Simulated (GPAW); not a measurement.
# ZrO2 (Fm-3m) in GPAW: notebook, part 2 of 2

GPAW 26.7.0. Earlier steps stand in the parts before.

**4. Band structure, PBEsol, spin-orbit coupling, no magnetisation**

Input file run.py:

```python
import numpy as np
from ase import Atoms
from ase.dft.bandgap import bandgap
from ase.io import write
from ase.units import GPa
from gpaw import GPAW, PW, setup_paths
from gpaw.spinorbit import soc_eigenstates

setup_paths.insert(0, '.')

atoms = Atoms(['Zr', 'O', 'O'],
              cell=[[0.0, 2.5450727058, 2.5450727058],
                    [2.5450727058, 0.0, 2.5450727058],
                    [2.5450727058, 2.5450727058, 0.0]],
              scaled_positions=[[0.0, 0.0, 0.0],
                                [0.75, 0.75, 0.75],
                                [0.25, 0.25, 0.25]],
              pbc=True)

calc = GPAW(mode=PW(800),
            xc='PBEsol',
            kpts={'size': (7, 7, 7), 'gamma': True},
            occupations={'name': 'fermi-dirac', 'width': 0.05},
            nbands=24,
            convergence={'density': 1e-05, 'energy': 1e-05},
            maxiter=150,
            txt='gpaw.txt')
atoms.calc = calc
energy = atoms.get_potential_energy()
forces = atoms.get_forces()
stress = atoms.get_stress()
calc.write('gs.gpw')
write('result.traj', atoms)
print(f'Energy: {energy:.6f} eV')
print('Forces (eV/A):')
print(forces.round(4))
print('Stress (GPa):', (stress / GPa).round(3))
print('Fermi level:', round(calc.get_fermi_level(), 4), 'eV')
print(f'Gap: {bandgap(calc)[0]:.4f} eV, direct: {bandgap(calc, direct=True)[0]:.4f} eV')

path = atoms.cell.bandpath('GXWKGLUWLK,UX', npoints=80, eps=1e-4)
bs_calc = calc.fixed_density(kpts=path, symmetry='off', nbands=35,
                             convergence={'bands': 'CBM+6.0', 'eigenstates': 1e-6}, txt='bands.txt')
bs = bs_calc.band_structure()
bs.write('bs.json')
print(f'Gap on the path: {bandgap(bs_calc)[0]:.4f} eV')

soc = soc_eigenstates(bs_calc, theta=0, phi=0)
np.savetxt('soc_bands.dat', soc.eigenvalues(), fmt='%.4f')
mesh = soc_eigenstates('gs.gpw', theta=0, phi=0)
np.savetxt('soc_mesh.dat', mesh.eigenvalues(), fmt='%.4f')
print('Fermi level with spin-orbit coupling:', round(mesh.fermi_level, 4), 'eV')
```

Potentials or basis: PAW data sets generated in the run's folder for this functional, pw.

Launch:

```console
$ gpaw-setup -f PBEsol O Zr
$ OMP_NUM_THREADS=1 python run.py
```

gpaw.txt:

```text
__  _  _
 | _ |_)|_||  |
 |__||  | ||/\| - 26.7.0

Input parameters:
  mode=PW(ecut=800.0),
  convergence={'density': 1e-05, 'energy': 1e-05},
  kpts=MonkhorstPack(size=(7, 7, 7), gamma=True),
  maxiter=150,
  nbands=24,
  occupations=Occupations(name='fermi-dirac', width=0.05),
  xc=XC(name='PBEsol')

Diagonalizing LCAO Hamiltonian
Converting LCAO to pw mode

                   O

           O

       Zr

Atoms  # Å, Bohr magnetons
|   | symbol |        x |        y |        z |    initial magnetic moments |
|---|--------|----------|----------|----------|-----------------------------|
| 0 |     Zr | 0.000000 | 0.000000 | 0.000000 | ( 0.0000,  0.0000,  0.0000) |
| 1 |      O | 3.817609 | 3.817609 | 3.817609 | ( 0.0000,  0.0000,  0.0000) |
| 2 |      O | 1.272536 | 1.272536 | 1.272536 | ( 0.0000,  0.0000,  0.0000) |

Unit cell  # Å
| periodic |        x |        y |        z |  lengths |    angles |
[... 207 lines left out ...]
  Kinetic:          20.598552
  Coulomb:         -25.280300
  Zero:              0.631128
  External:          0.000000
  Xc:              -25.272945
  Entropy:          -0.000000
  Spinorbit:         0.000000
  ----------------------------
  Free energy:     -29.323564
  Extrapolated:    -29.323564

dipole moment: (-18.645620, -18.645620, -18.645620)  # |e|*Ang

Fermi level: 8.984
Eigenvalues  # (at kpt = [0.000, 0.000, 0.000])
| band index |      eig [eV] | occ [0-2] |
|------------|---------------|-----------|
|          0 |       -39.964 |     2.000 |
|        ... |               |           |
|          4 |       -10.106 |     2.000 |
|          5 |        -7.490 |     2.000 |
|          6 |         2.745 |     2.000 |
|          7 |         2.745 |     2.000 |
|          8 |         2.745 |     2.000 |
|          9 |         7.473 |     2.000 |
[... 8 lines left out ...]
|         18 |        22.165 |     0.000 |
|         19 |        22.165 |     0.000 |
|        ... |               |           |
|         23 |        31.647 |     0.000 |

Gap: 3.366 eV
Transition (v -> c):
  (s=0, k=15, n=11, [0.43, 0.43, -0.14]) -> (s=0, k=0, n=12, [0.00, 0.00, 0.00])
Direct/indirect transitions are different
Direct gap: 3.818 eV
Transition at: (s=0, k=0, n=11, [0.00, 0.00, 0.00])

Forces  # eV/Ang
|       x |        y |        z |
|---------|----------|----------|
| 0.00000 |  0.00000 |  0.00000 |  # Zr   0
| 0.00000 | -0.00000 | -0.00000 |  # O    1
| 0.00000 | -0.00000 |  0.00000 |  # O    2

Stress tensor  # eV/Ang^3
|         x |         y |         z |
|-----------|-----------|-----------|
|  0.034960 | -0.000000 | -0.000000 |
| -0.000000 |  0.034960 |  0.000000 |
| -0.000000 |  0.000000 |  0.034960 |

# Writing to gs.gpw (mode='')
```

Results:

- Free energy: -29.3236 eV
- Pressure: -5.6 GPa
- Band gap on the k mesh: 3.37 eV, indirect (least direct gap 3.79 eV)
- Band gap along the path: 3.28 eV, indirect (least direct gap 3.70 eV)

Levels at the corners of the path, in eV from the valence-band top:
| point | band 20 | band 21 | band 22 | band 23 | band 24 | band 25 | band 26 | band 27 | band 28 | band 29 |
| --- | --- | --- | --- | --- | --- | --- | --- | --- | --- | --- |
| Γ | -0.59 | -0.52 | -0.52 | -0.52 | -0.52 | 3.28 | 3.28 | 3.28 | 3.28 | 6.38 |
| X | -1.54 | -1.50 | -1.50 | 0.00 | 0.00 | 3.70 | 3.70 | 4.68 | 4.68 | 5.82 |
| W | -2.37 | -1.39 | -1.39 | -0.20 | -0.20 | 4.38 | 4.38 | 4.52 | 4.52 | 6.24 |
| K | -2.23 | -1.22 | -1.22 | -0.34 | -0.34 | 3.95 | 3.95 | 4.69 | 4.69 | 6.14 |
| Γ | -0.59 | -0.52 | -0.52 | -0.52 | -0.52 | 3.28 | 3.28 | 3.28 | 3.28 | 6.38 |
| L | -2.51 | -1.71 | -1.71 | -1.62 | -1.62 | 3.90 | 3.90 | 3.96 | 3.96 | 6.08 |
| U | -2.23 | -1.22 | -1.22 | -0.34 | -0.34 | 3.95 | 3.95 | 4.69 | 4.69 | 6.14 |
| W | -2.37 | -1.39 | -1.39 | -0.20 | -0.20 | 4.38 | 4.38 | 4.52 | 4.52 | 6.24 |
| L | -2.51 | -1.71 | -1.71 | -1.62 | -1.62 | 3.90 | 3.90 | 3.96 | 3.96 | 6.08 |
| K | -2.23 | -1.22 | -1.22 | -0.34 | -0.34 | 3.95 | 3.95 | 4.69 | 4.69 | 6.14 |
| U | -2.23 | -1.22 | -1.22 | -0.34 | -0.34 | 3.95 | 3.95 | 4.69 | 4.69 | 6.14 |
| X | -1.54 | -1.50 | -1.50 | 0.00 | 0.00 | 3.70 | 3.70 | 4.68 | 4.68 | 5.82 |

Caveat: spin-orbit coupling was added after a scalar SCF, so levels and gaps hold it while energy, forces, pressure and moments don't; this program's spin-orbit splittings come out too wide for heavy elements; the mesh misses the band edges, which the band path finds closer together.

**5. Summary**

```csv
level,potentials or basis,spin,k mesh,band points,spin axis theta (degrees),spin axis phi (degrees),soc after scf,gap on the mesh (eV),pressure (GPa)
LDA,"the program's PAW data sets (release 1.2.1) made for this functional, pw",off,9 × 9 × 9,100,-,-,-,3.30,-12.1
PBEsol,"PAW data sets generated in the run's folder for this functional, pw",off,9 × 9 × 9,80,-,-,-,3.33,-5.6
PBEsol,"PAW data sets generated in the run's folder for this functional, pw","SOC, no magnetisation",7 × 7 × 7,80,0,0,second variation,3.37,-5.6
```

Alike in all rows: task band structure; cell as given; cutoff (eV) 800; smearing fermi-dirac 0.05 eV.

Caveats: spin-orbit coupling was added after a scalar SCF, so levels and gaps hold it while energy, forces, pressure and moments don't (some runs); this program's spin-orbit splittings come out too wide for heavy elements (some runs); the mesh misses the band edges, which the band path finds closer together (some runs).

Total energies depend on the potentials used, so only differences within one code and one set of settings carry meaning.
